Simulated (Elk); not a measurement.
LiBr: functional and spin–orbit coupling in an all-electron code

```
Li Br
1.0
     0.00000    2.72269    2.72269
     2.72269    0.00000    2.72269
     2.72269    2.72269    0.00000
Li Br
1 1
Direct
  0.00000 0.00000 0.00000
  0.50000 0.50000 0.50000
```

Atoms are numbered in the order listed.

Structure from Materials Project entry mp-23259 (possibly hypothetical), not relaxed further.

These are results of DFT, PBE, all-electron APW+lo, Dirac cores, scalar-relativistic bands in Elk 11.2.3 with local patches, not measurements.

The runs use a Γ-centred 9×9×9 k mesh, Fermi–Dirac smearing of 0.0136 eV, R·Kmax = 8 on the mean sphere radius, lmax = 10, no spin polarisation; no run of a second program bears this one out, and levels, gaps and moments can depend on Elk's basis and start.

Sphere radii are held at Li 1.80, Br 2.40 bohr in all runs.

| run | gap on the k mesh (eV) | sphere charge Li1 (e) | sphere charge Br2 (e) |
| --- | --- | --- | --- |
| base (PBE) | ? | 2.093 | 33.563 |
| spin-orbit coupling on | 4.91 | 2.093 | 33.563 |
| TB-mBJ exchange potential | ? | ? | 33.697 |

**Question.** Give the missing entry: row "TB-mBJ exchange potential", column "sphere charge Li1 (e)".

**Answer.** 2.064.

**Question.** Fill in "gap on the k mesh (eV)" for the row "base (PBE)".

**Answer.** 5.09.

**Question.** Fill in "gap on the k mesh (eV)" for the row "TB-mBJ exchange potential".

**Answer.** 6.82.

TB-mBJ is a potential without an energy functional, made for band gaps.

Cost: 3 timed runs behind this (inputs of 2 atoms) took 32 s to 2.2 min of wall time each, on one thread (processor not recorded).
